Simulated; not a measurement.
A 6-atom cell of MgZn2O3 (P-3m1) from a materials database, relaxed with r2SCAN, was run in a plane-wave code under altered settings. All numbers are computed, without spin polarisation but where a row says otherwise.

```
Mg Zn O
1.0
     3.00571    0.00000    0.00000
    -1.50285    2.60302    0.00000
     0.00000    0.00000    7.34291
Mg Zn O
1 2 3
Direct
  0.00000 0.00000 0.00000
  0.33333 0.66667 0.66829
  0.66667 0.33333 0.33171
  0.33333 0.66667 0.16137
  0.66667 0.33333 0.83863
  0.00000 0.00000 0.50000
```

The base run's other keys:
```yaml
kpoints:
  mp_grid: { grid: [6, 6, 2] }
hamiltonian:
  xc: hse06
scf:
  occupations: { method: fixed }
  n_extra_bands: 5
```

It takes 17 iterations with 1057 plane waves at 420 eV and 14 k points, and leaves a mean stress of +0.46 GPa. The gap over this mesh is 3.758 eV. It ran on 4 threads of Intel(R) Xeon(R) 6975P-C (Granite Rapids), with other jobs on the host.

Outcomes, with energy and stress as changes against the base:
```csv
setting,outcome,ΔF (meV/atom),Δ mean stress (GPa),gap on the mesh (eV),iterations,wall time
"PBE hybrid, exx coeff 0.3, omega 0.1 1/Å",converged,–,-1.5,4.545,18,11 s
"PBE hybrid, exx coeff -0.2, omega 0.1 1/Å",refused,–,–,–,–,0.03 s
basis.xc_grid: 3,converged,0.0,0.0,3.758,17,10 s
```
A dash marks a value that wasn't obtained or can't be compared. Stress is positive in compression. The base took 11 s. The base's mesh is coarse for a hybrid, so its own values aren't converged.

- PBE hybrid, exx coeff 0.3, omega 0.1 1/Å. That is 30 % exact exchange, screened with ω = 0.1 1/Å, against HSE06's 25 % screened at 0.208 1/Å. The mean stress moves by -1.5 GPa and the gap on the mesh by +0.787 eV (to 4.545). Totals of different functionals aren't comparable. The program warns that on this mesh the truncation of the exchange isn't bounded, so part of the change can be an error of the mesh.
- PBE hybrid, exx coeff -0.2, omega 0.1 1/Å. The program doesn't start. Error: invalid value for `hamiltonian.xc.exx.coeff`: must be finite and in (0, 1]; got -0.2

Within 1 meV an atom, 0.1 GPa and 0.005 eV of the base stay: basis.xc_grid: 3.

The program warns that its thresholds are loose for a hybrid's stress.

The meshes of the hybrids are coarse, so their gaps aren't converged to the digits shown.
